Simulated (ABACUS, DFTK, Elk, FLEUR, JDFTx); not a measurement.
# Equation of state of SnTe under PBEsol

```cif
data_structure
_symmetry_space_group_name_H-M 'Fm-3m'
_symmetry_Int_Tables_number 225
_cell_length_a 6.3017
_cell_length_b 6.3017
_cell_length_c 6.3017
_cell_angle_alpha 90.000
_cell_angle_beta 90.000
_cell_angle_gamma 90.000
_cell_volume 250.25
loop_
_atom_site_label
_atom_site_type_symbol
_atom_site_symmetry_multiplicity
_atom_site_Wyckoff_symbol
_atom_site_fract_x
_atom_site_fract_y
_atom_site_fract_z
_atom_site_occupancy
Te1 Te 4 b 0.50000 0.00000 0.00000 1
Sn1 Sn 4 a 0.00000 0.00000 0.00000 1
```

The cell was scaled at fixed shape and fractions and run with JDFTx, PseudoDojo-SR-PBEsol-0.4.1-standard with smoothed tails, cutoff 1088 eV; PBEsol, k mesh 7 × 7 × 7 on the cell of 2 atoms, fermi-dirac occupations of 0.05 eV, no spin polarisation, no spin-orbit coupling. Energies are those that the program minimises, any entropy of the smearing included.

| V (Å³/atom) | energy over the lowest row (meV/atom) |
| --- | --- |
| 29.4043 | 14.372 |
| 30.0299 | ? |
| 30.6556 | 0.653 |
| 31.2812 | 0.000 |
| 31.9068 | 2.889 |
| 32.5324 | 8.990 |
| 33.1581 | 17.950 |

**Question.** Fit the third-order Birch-Murnaghan form, give V0, B0 and B′, and predict the energy left open.

**Answer.** With y = (V0/V)^(2/3), E = E0 + (9 V0 B0/16) [(y - 1)³ B′ + (y - 1)² (6 - 4y)]. Least squares through the rows shown give V0 = 31.0768 Å³/atom, E0 = -0.201 meV, B0 = 46.93 GPa (1 eV/Å³ = 160.218 GPa) and B′ = 4.44, with a largest miss of 0.006 meV. At V = 30.0299 the form with these constants gives 5.295 meV; the run gave 5.286 meV an atom. Other set-ups at this level, from all their volumes (Å³/atom, GPa): ABACUS, PseudoDojo NC SR 0.4.1 PBEsol standard, plane waves: V0 31.076, B0 46.96; DFTK, PseudoDojo SR PBEsol 0.4.1 standard (PBEsol): V0 31.076, B0 46.96; Elk, all-electron APW+lo, large basis: V0 31.031, B0 47.01; FLEUR, all-electron, FLAPW: V0 31.043, B0 46.84.

Wall times with 2 atoms in the input, where recorded: PBEsol single point in Elk, 4.6 min on 2 threads of Arm Neoverse V2. The hosts were shared, so the times are rough.
